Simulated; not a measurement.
# ScS: strong compression

The task here is to estimate one member of a computed series from the others.

Program: an electronic-structure code. Level of theory: DFT, PBE, PAW with the program's default frozen-core files, scalar-relativistic. These are calculated values, not measurements.

### The starting structure

Symmetry: Fm-3m, No. 225, cubic system. Conventional cell: a = 5.218 Å, b = 5.218 Å, c = 5.218 Å, α = 90.00°, β = 90.00°, γ = 90.00°. Sc (site symmetry m-3m) is surrounded by 6 S at 2.61 Å. Around S (site symmetry m-3m) lie 6 Sc at 2.61 Å.

Coordinates:

```
Sc S
1.0
     0.00000    2.60879    2.60879
     2.60879    0.00000    2.60879
     2.60879    2.60879    0.00000
Sc S
1 1
Direct
  0.50000 0.50000 0.50000
  0.00000 0.00000 0.00000
```

Whether this phase is the stable one at these pressures isn't tested.

Atoms are numbered in the order of the input: Sc1, S2.

Set-up of the first run:

The input, input.yaml:

```yaml
crystal:
  lattice:
    - [0.0, 2.6087854578, 2.6087854578]
    - [2.6087854578, 0.0, 2.6087854578]
    - [2.6087854578, 2.6087854578, 0.0]
  atoms:
    - { symbol: Sc, position: [0.5, 0.5, 0.5] }
    - { symbol: S, position: [0.0, 0.0, 0.0] }
kpoints:
  mp_grid: { grid: [12, 12, 12] }
scf:
  occupations: { method: fermi_dirac, width: 0.05 }
hamiltonian:
  xc: pbe
  pseudopotentials: { kind: paw }
output:
  forces: true
  stress: true
  write_density: true
  write_potential: true
  elf: true
  volumetric_format: npy
relax:
  f_tol: 0.01
  max_steps: 30
```

The run is started by

```sh
dft run input.yaml --threads 1 --pin off --max-ram 2048MiB --backend cpu --events-out ev --progress --plain --runs-dir out
```

Steps of the session up to this table: Atoms relaxed at the given volume, PAW; Volume scaled by 1, PAW; Atoms relaxed at 0.9 of the volume, PAW; Volume scaled by 0.9, PAW; Atoms relaxed at 0.8 of the volume, PAW; Volume scaled by 0.8, PAW; Atoms relaxed at 0.6 of the volume, PAW; Volume scaled by 0.6, PAW.

One table of the session follows, with a row left open; its other results are not shown here.

| method | volume over the first | volume (Å³/atom) | pressure (GPa) |
| --- | --- | --- | --- |
| PAW | 1 | 17.755 | -0.03 |
| PAW | 0.9 | 15.979 | 13.10 |
| PAW | 0.8 | ? | ? |
| PAW | 0.6 | 10.653 | 145.63 |

Estimate the missing values for PAW, 0.8.

The run gave: volume (Å³/atom): 14.204; pressure (GPa): 35.58. In the column «volume (Å³/atom)» it lies between PAW, 0.6 (10.653) and PAW, 0.9 (15.979).

Limits of these values: Warnings in the runs' records: stress scf threshold loose.

Cost: 8 timed runs behind this (inputs of 2 atoms) took 0.7 to 1.3 s of wall time each (median 0.99 s), on one thread of AMD EPYC 9R45 (Zen 5). The hosts were shared, so the times are rough. The program was a development build.
